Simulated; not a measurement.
# Calculated gradients around a point defect for Al2O3 with Be replacing Al

Defect: Be replacing Al, cell charge -1, 40 atoms; a supercell of Al2O3 (corundum type, R-3c) built from a measured structure from the Crystallography Open Database (COD), with the ions relaxed around the defect (PBE).

Space group R3:H (No. 146); a = 9.5210, c = 12.9956 Å, γ = 120.00°.

| site | Wyckoff | site symmetry | x | y | z |
| --- | --- | --- | --- | --- | --- |
| Be | 3a | 3. | 0.0000 | 0.0000 | 0.3909 |
| Al2 | 9b | 1 | 0.1686 | 0.8320 | 0.6848 |
| Al5 | 3a | 3. | 0.0000 | 0.0000 | 0.1584 |
| Al6 | 9b | 1 | 0.1668 | 0.8345 | 0.4806 |
| Al9 | 3a | 3. | 0.0000 | 0.0000 | 0.6486 |
| Al10 | 9b | 1 | 0.8371 | 0.1604 | 0.3132 |
| Al13 | 3a | 3. | 0.0000 | 0.0000 | 0.8535 |
| Al14 | 9b | 1 | 0.8320 | 0.1656 | 0.5168 |
| O17 | 9b | 1 | 0.8205 | 0.9857 | 0.5828 |
| O18 | 9b | 1 | 0.3201 | 0.4861 | 0.5827 |
| O19 | 9b | 1 | 0.1591 | 0.1591 | 0.2433 |
| O20 | 9b | 1 | 0.3202 | 0.9878 | 0.5827 |
| O29 | 9b | 1 | 0.1732 | 0.0130 | 0.4173 |
| O30 | 9b | 1 | 0.6827 | 0.5163 | 0.4151 |
| O31 | 9b | 1 | 0.8459 | 0.8466 | 0.7497 |
| O32 | 9b | 1 | 0.6800 | 0.0100 | 0.4138 |

One atom of each set is listed; the run and its k-mesh use a cell of 40 atoms with edges of 7.00, 7.00, 7.00 Å.

All values are calculated (DFT, PBE, plane waves and PAW (field gradients read without the response of the frozen cores, which leaves them typically 4 to 6 % off), scalar-relativistic, 420 eV cutoff, Γ-centred 4×4×4 k-points, Fermi–Dirac smearing 0.01 eV, cell charge -1), not measured.

Conventions: |V_zz| ≥ |V_yy| ≥ |V_xx|, η = (V_xx − V_yy)/V_zz, C_Q = eQV_zz/h.

Moments used: Q(9Be) = 52.88 mb; Q(17O) = -25.58 mb; Q(27Al) = 146.6 mb.

Task: List the sites by distance from the defect with their parameters.

Result: The run is not spin-polarised.

```csv
site,atoms alike,distance (Å),V_zz (10²¹ V/m²),η,C_Q (MHz)
Be,1,0.00,1.03,0.00,1.32
O29,3,1.63,-3.37,0.47,2.08
O19,3,2.44,-4.67,0.63,2.89
Al10,3,2.85,-1.29,0.46,-4.56
Al6,3,2.98,0.64,0.02,2.25
O17,3,2.99,-4.25,0.50,2.63
O18,3,4.60,-4.04,0.48,2.50
Al13,1,5.75,0.83,0.00,2.93
```

The nearest sites are listed, then the nearest (where missing) and the farthest of each element: 8 of 16 sites, with |V_zz| up to 4.47 on the others.

In the pure host the sites of Al and O aren't cubic and carry a gradient already, which isn't given here, so their values aren't the defect's effect alone.

The impurity has 3 O at 1.63 Å; also 3 O at 2.44 Å. It stands 0.5 Å off the host's site.

The defect repeats with the cell of 40 atoms, so it feels its images. O18 and Al13 lie about as near to a second image as to the first, so V_zz and η there (zeros too) aren't those beside a lone defect. The relaxation keeps the site symmetry 3 of the start, so the impurity can move only along its axis; a start off the site could end lower. A uniform background compensates the cell's charge.

Timing: the run behind this (40 atoms in its input) took 38 s of wall time on 4 threads of AMD EPYC 9R45 (Zen 5), with a peak memory of 1.6 GiB. Command: `dft run input.yaml --threads 4 --pin off --max-ram 8192MiB --backend cpu --events-out ev --progress --plain --runs-dir out`. The machine was shared, and the program was a development build.
